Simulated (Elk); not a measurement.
Bands of BaHg

```
Ba Hg
1.0
     4.17876    0.00000    0.00000
     0.00000    4.17876    0.00000
     0.00000    0.00000    4.17876
Ba Hg
1 1
Direct
  0.00000 0.00000 0.00000
  0.50000 0.50000 0.50000
```

Atom numbers follow the list: Ba1, Hg2.

The cell is the one relaxed in the Materials Project (mp-2197), not relaxed further here; entries there can be hypothetical.

No spin–orbit coupling, which matters for the heavy atoms here.

Level of theory: Elk 11.2.3 with local patches, DFT, PBE, all-electron APW+lo, Dirac cores, scalar-relativistic bands.

The runs use a Γ-centred 8×8×8 k mesh, Fermi–Dirac smearing of 0.0544 eV, R·Kmax = 8 on the mean sphere radius, lmax = 10, no spin polarisation; Elk's stock basis has no local orbital for empty d or f shells, so empty levels can lie too high; no run of a second program bears this one out, and levels, gaps and moments can depend on Elk's basis and start.

Points in fractions of the reciprocal vectors of this cell: Γ (0, 0, 0), X (0, 0.5, 0), M (0.5, 0.5, 0), R (0.5, 0.5, 0.5). The path joins them by straight lines in the order Γ–X–M–Γ–R–X–R–M; legs that retrace an earlier one aren't tabulated. Energies are in eV from the Fermi level.

Problem. List the levels at X between -8 and 6 eV.

Solution. -7.16, -7.00 (×2), -6.97, -6.95, -4.28, -1.94, 1.00, 1.58 (×2), 4.72, 5.85.

Problem. List the levels at M between -8 and 6 eV.

Solution. -7.19, -7.12, -7.09 (×2), -6.81, -4.45, 0.60 (×2), 1.24, 3.42 (×2), 4.73, 4.93.

Problem. List the levels at R between -8 and 6 eV.

Solution. -7.01 (×3), -6.81 (×2), -3.03, -1.19 (×3), 5.79 (×3).

Problem. What is the band gap?

Solution. none: bands cross the Fermi level, a metal.

Run time: the Elk run behind this (2 atoms in its input) needed 2.1 min of wall time on one thread of Arm Neoverse N1. Command: `OMP_NUM_THREADS=1 elk`. The host was shared with other jobs.
